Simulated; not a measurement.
**Gradients around a point defect in MgO with hydrogen replacing O**

Defect: hydrogen replacing O, cell charge +1, 54 atoms; a supercell of MgO (rock salt type, Fm-3m) built from a measured structure from the Crystallography Open Database (COD) (the entry's cell lengths or inner coordinates differ somewhat from later room-temperature determinations), with all atoms left at the host's positions.

Space group Fm-3m (No. 225); a = 12.6510 Å.

| site | Wyckoff | site symmetry | x | y | z |
| --- | --- | --- | --- | --- | --- |
| Mg1 | 32f | .3m | 0.3333 | 0.8333 | 0.8333 |
| Mg2 | 24e | 4m.m | 0.5000 | 0.0000 | 0.8333 |
| Mg6 | 48h | m.m2 | 0.8333 | 0.1667 | 0.0000 |
| Mg27 | 4a | m-3m | 0.0000 | 0.5000 | 0.5000 |
| H | 4b | m-3m | 0.5000 | 0.0000 | 0.0000 |
| O29 | 48i | m.m2 | 0.6667 | 0.1667 | 0.0000 |
| O32 | 32f | .3m | 0.8333 | 0.1667 | 0.1667 |
| O42 | 24e | 4m.m | 0.0000 | 0.5000 | 0.3333 |

One atom of each set is listed; the run and its k-mesh use a cell of 54 atoms with edges of 8.95, 8.95, 8.95 Å.

Level of theory: DFT, PBE, plane waves and PAW, scalar-relativistic, 420 eV cutoff, Γ-centred 3×3×3 k-points, Fermi–Dirac smearing 0.01 eV, cell charge +1.

C_Q = eQV_zz/h, which is 24.18 MHz for Q = 1 b and V_zz = 10²¹ V/m²; η = (V_xx − V_yy)/V_zz.

Moments used: Q(2H) = 2.858 mb; Q(25Mg) = 199.4 mb; Q(17O) = -25.58 mb.

Problem. List the sites by distance from the defect with their parameters.

Solution. The run is not spin-polarised.

```tsv
site	atoms alike	distance (Å)	to the next image (Å)	V_zz (10²¹ V/m²)	η	C_Q (MHz)
H	1	0.00	8.95	0.00	–	0
Mg2	6	2.11	7.60	1.63	0.00	7.86
O29	12	2.98	5.96	1.87	0.07	-1.15
Mg1	8	3.65	6.33	<0.005	–	≈0
O42	6	4.22	6.67	0.14	0.00	-0.088
Mg6	12	4.71	4.71	-0.14	0.63	-0.653
O32	8	5.16	5.16	-0.32	0.00	0.197
Mg27	1	6.33	6.33	0.00	–	0
```

In the pure host every site is cubic and has no gradient, so all of these come from the defect and its images.

The impurity has 6 Mg at 2.11 Å.

The defect repeats with the cell of 54 atoms, so it feels its images. Mg6, O32 and Mg27 lie about as near to a second image as to the first, so V_zz and η there (zeros too) aren't those beside a lone defect. A uniform background compensates the cell's charge. The cell keeps the host's lattice, and with the defect in it the PBE pressure is 6 GPa (in a charged cell this depends on the convention for the mean potential). The neighbours have not yet relaxed around the defect (largest force 1.7 eV/Å), and relaxing can change the values around it severalfold.

The run took 71 s of wall time (71 s of CPU time) and 1.2 GiB at its peak, on 1 thread of Arm Neoverse V2 (aarch64; 8 cores open to the job, memory cap 3.0 GiB, no GPU), a shared host with a load of 0.6 a core.
